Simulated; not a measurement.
The system is MnPt.

```
CELL_PARAMETERS angstrom
2.83000 0.00000 0.00000
0.00000 2.83000 0.00000
0.00000 0.00000 3.66000
ATOMIC_POSITIONS crystal
Pt 0.50000 0.50000 0.50000
Mn 0.00000 0.00000 0.00000
```

* Program: an electronic-structure code
* Task: relaxation of cell and atoms
* Functional: BLYP
* Dispersion: D4
* Potentials or basis: all-electron LAPW, scalar-relativistic
* Basis error allowed: 0.001 eV/atom
* k mesh: 9 × 9 × 7
* Occupations: fermi-dirac, width 0.05 eV
* Spin: collinear spin, ferromagnetic start
* Starting moments: [0.0, 4.0] μB

At the start: volume 14.66 Å³/atom.

Q: How do energy, volume and symmetry change on relaxing?

A: Over 6 steps the energy falls by 20.6 meV/atom and the volume is 15.06 Å³/atom (+2.7 %); space group P4/mmm (No. 123, to 0.05 Å); moment 4.39 μB per cell.

The path:
| step | energy change (eV) | largest force (eV/Å) | volume (Å³) |
| --- | --- | --- | --- |
| 1 | 0.0000 | 0.0000 | 29.31 |
| 2 | -0.0233 | 0.0000 | 30.00 |
| 3 | -0.0377 | 0.0000 | 30.49 |
| 4 | -0.0407 | 0.0000 | 29.98 |
| 5 | -0.0411 | 0.0000 | 30.11 |
| 6 | -0.0412 | 0.0000 | 30.11 |

Final structure:
```cif
data_structure
_symmetry_space_group_name_H-M 'P 1'
_symmetry_Int_Tables_number 1
_cell_length_a 2.9558
_cell_length_b 2.9558
_cell_length_c 3.4467
_cell_angle_alpha 90.000
_cell_angle_beta 90.000
_cell_angle_gamma 90.000
_cell_volume 30.11
loop_
_atom_site_label
_atom_site_type_symbol
_atom_site_fract_x
_atom_site_fract_y
_atom_site_fract_z
_atom_site_occupancy
Pt1 Pt 0.50000 0.50000 0.50000 1
Mn1 Mn 0.00000 0.00000 0.00000 1
```

The BLYP+D4 cell relaxation behind this (2 atoms in its input) took 2.3 min of wall time on 2 threads of Arm Neoverse V1, with a peak memory of 0.65 GiB. Command: `dft run input.yaml --threads 2 --pin off --max-ram 6144MiB --backend cpu --events-out ev --progress --plain --runs-dir out`. The host was shared with other jobs. The program was a development build.
